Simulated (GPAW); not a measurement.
Here is a GPAW 26.7.0 calculation.

File run.py:

```python
from ase.dft.bandgap import bandgap
from ase.io import read, write
from ase.units import GPa
from gpaw import GPAW, PW

atoms = read('POSCAR')

calc = GPAW(mode=PW(800),
            xc='PBE',
            kpts={'size': (11, 11, 7), 'gamma': True},
            occupations={'name': 'methfessel-paxton', 'order': 0, 'width': 0.02},
            nbands=19,
            convergence={'density': 1e-05, 'energy': 1e-05},
            maxiter=150,
            txt='gpaw.txt')
atoms.calc = calc
energy = atoms.get_potential_energy()
forces = atoms.get_forces()
stress = atoms.get_stress()
calc.write('gs.gpw')
write('result.traj', atoms)
print(f'Energy: {energy:.6f} eV')
print('Forces (eV/A):')
print(forces.round(4))
print('Stress (GPa):', (stress / GPa).round(3))
print('Fermi level:', round(calc.get_fermi_level(), 4), 'eV')
print(f'Gap: {bandgap(calc)[0]:.4f} eV, direct: {bandgap(calc, direct=True)[0]:.4f} eV')
```

POSCAR

```
LiPd
1.0
    2.7673000000      0.0000000000      0.0000000000
   -1.3836500000      2.3965520999      0.0000000000
    0.0000000000      0.0000000000      4.1306000000
Pd Li
1 1
Direct
    0.3333333333      0.6666666667      0.5000000000
    0.0000000000      0.0000000000      0.0000000000
```

Potentials or basis: GPAW PAW data sets (gpaw-data 1.2.1), pw.

Launch:

```bash
$ OMP_NUM_THREADS=1 python run.py
```

**Question.** Predict the pressure.

**Answer.** 3.1 GPa.

**Question.** Predict the band gap on the k mesh.

**Answer.** None (metal or under the smearing width).

Stress tensor (GPa, compression positive):
```
3.37 0.00 0.00
0.00 3.37 0.00
0.00 0.00 2.57
```

Cost: the PBE single point behind this (2 atoms in its input) took 32 s of wall time on one thread of Arm Neoverse V1. The host was shared with other jobs, which can slow a run.
